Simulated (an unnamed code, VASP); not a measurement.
## MnS (Browneite) in VASP and in the unnamed code

INCAR

```
SYSTEM = MnS
  ALGO = Normal
  EDIFF = 1E-6
  ENCUT = 520
  GGA = PE
  ISIF = 2
  ISMEAR = 0
  LASPH = .True.
  LCHARG = .True.
  LELF = .True.
  LREAL = .False.
  LVHAR = .True.
  LWAVE = .False.
  NBANDS = 16
  NELM = 100
  PREC = Accurate
  SIGMA = 0.05
```

KPOINTS

```
k-points
0
Gamma
  10 10 10
  0 0 0
```

POSCAR

```
MnS
1.0
    0.0000000000      2.8000000000      2.8000000000
    2.8000000000      0.0000000000      2.8000000000
    2.8000000000      2.8000000000      0.0000000000
Mn S
1 1
Direct
    0.0000000000      0.0000000000      0.0000000000
    0.2500000000      0.2500000000      0.2500000000
```

Input for the unnamed code:

```yaml
crystal:
  lattice:
    - [0.0, 2.8, 2.8]
    - [2.8, 0.0, 2.8]
    - [2.8, 2.8, 0.0]
  atoms:
    - { symbol: Mn, position: [0.0, 0.0, 0.0] }
    - { symbol: S, position: [0.25, 0.25, 0.25] }
basis:
  ecutwfc: 420
  ecutrho_ratio: 4
kpoints:
  mp_grid: { grid: [10, 10, 10] }
hamiltonian:
  xc: pbe
scf:
  occupations: { method: gaussian, width: 0.05 }
output:
  forces: true
  stress: true
  eigenvalues: true
```

Alike in both runs: task single point; functional PBE; k mesh 10 × 10 × 10; occupations gaussian, width 0.05 eV; no spin polarisation.

|  | VASP | unnamed code |
| --- | --- | --- |
| version | VASP 6.6.1 | unnamed code |
| potentials or method | VASP PAW PBE potentials, release 64 (Mn_pv, S) | scalar-relativistic, plane waves, PAW |
| plane-wave cutoff (eV) | 520 | 420 |
| valence electrons in the cell | 19 | 21 |

VASP gave:

| Quantity | Value |
| --- | --- |
| gap on the k mesh at the Fermi level (eV) | none |
| pressure (GPa) | -20.9 |

**Question.** What did the unnamed code give for the same quantities?

**Answer.** gap on the k mesh at the Fermi level (eV): none; pressure (GPa): -21.1.

A gap of «none» marks a metal or a gap that the smearing closes. The two sets of potentials don't hold the same shells in valence.

Caveats: so large a pressure means that the cell lies far from this level's equilibrium, or that cutoff or potentials fall short (VASP); the run has no spin polarisation; semilocal functionals often make such compounds metallic where correlation or magnetic order opens a gap, which also shifts bond lengths. With open d or f shells a metallic result of PBE can be an artefact of self-interaction; +U or a hybrid may open a gap. Spin polarisation is off, so any magnetic state and its effect on volume and gap are missing.

Run times:

- unnamed code: 1.4 s of wall time on 1 thread of an Intel Xeon 6975P-C (Granite Rapids), started by `dft run input.yaml --threads 1 --pin off --max-ram 2560MiB --backend cpu --events-out ev --progress --plain --runs-dir out`.

Each time is that of a single run on a host shared with other jobs, which can slow it. A time includes anything else that the run computed. The unnamed code was a development build. These times show the scale of the cost.
